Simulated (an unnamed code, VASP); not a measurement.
**FeNi (Tetrataenite): VASP beside the unnamed code**

The input INCAR:

```
PREC     = Accurate       # precision mode
ENCUT    = 520            # plane-wave cutoff, eV
EDIFF    = 1E-7           # SCF threshold, eV
ISMEAR   = -1             # smearing method
SIGMA    = 0.05           # smearing width, eV
LREAL    = False          # projectors in reciprocal space
LASPH    = True           # aspherical terms in the spheres
NELM     = 150            # most SCF steps
ALGO     = Normal         # electronic algorithm
ISIF     = 2              # what is computed and relaxed
LWAVE    = False          # write WAVECAR
LCHARG   = False          # write CHGCAR
ISPIN    = 2              # spin polarisation
MAGMOM   = 1 3            # initial moments
LORBIT   = 11             # projections on sites
LMAXMIX  = 4              # l up to which the mixer works
GGA      = PE             # functional
NBANDS   = 20             # bands
```

KPOINTS

```
regular mesh
0
Gamma
  10 10 8
```

Contents of POSCAR:

```
FeNi
1.0
    2.4812916134      0.0000000000      0.0000000000
    0.0000000000      2.4812916134      0.0000000000
    0.0000000000      0.0000000000      3.5088774414
Ni Fe
1 1
Direct
    0.5000000000      0.5000000000      0.5000000000
    0.0000000000      0.0000000000      0.0000000000
```

Contents of input.yaml:

```yaml
crystal:
  lattice:
    - [2.4812916134, 0.0, 0.0]
    - [0.0, 2.4812916134, 0.0]
    - [0.0, 0.0, 3.5088774414]
  atoms:
    - { symbol: Ni, position: [0.5, 0.5, 0.5], spin: 1.0 }
    - { symbol: Fe, position: [0.0, 0.0, 0.0], spin: 3.0 }
hamiltonian:
  xc: pbe
  pseudopotentials: { kind: paw }
magnetization:
  spin_polarized: true
kpoints:
  mp_grid: { grid: [10, 10, 8] }
scf:
  occupations: { method: fermi_dirac, width: 0.05 }
output:
  forces: true
  stress: true
  eigenvalues: true
```

Change from the starting cell: volume scaled by 0.94.

Alike in both runs: task single point; functional PBE; k mesh 10 × 10 × 8; occupations fermi-dirac, width 0.05 eV; collinear spin, ferromagnetic start.

```csv
,VASP,unnamed code
version,VASP 6.6.1,unnamed code
potentials or method,"VASP PAW PBE potentials, release 64 (Ni, Fe)",unnamed-code PAW
plane-wave cutoff (eV),520,420
valence electrons in the cell,18,34
```

The unnamed code gave:

* gap on the k mesh at the Fermi level (eV): none
* pressure (GPa): 10.3
* largest component of the traceless stress (GPa): 0.13
* net moment per atom (μB): 1.63
* size of the moment on the site where the two differ most (μB): 0.71

Problem. Which values does VASP return?

Solution. gap on the k mesh at the Fermi level (eV): none; pressure (GPa): 10.1; largest component of the traceless stress (GPa): 0.15; net moment per atom (μB): 1.63; size of the moment on the site where the two differ most (μB): 0.64.

Site moments also hang on the region over which each program counts them. A gap of «none» marks a metal or a gap that the smearing closes. The functional is the same, so the differences come from potentials, cutoffs and numerics. The two sets of potentials don't hold the same shells in valence.

Cost of the runs:

- unnamed code: 3.3 s of wall time on 2 threads of an Intel Xeon 6975P-C (Granite Rapids), started by `dft run input.yaml --threads 2 --pin off --max-ram 5120MiB --backend cpu --events-out ev --progress --plain --runs-dir out`.

Each time is that of a single run on a host shared with other jobs, which can slow it. A time includes anything else that the run computed. The unnamed code was a development build. These times show the scale of the cost.
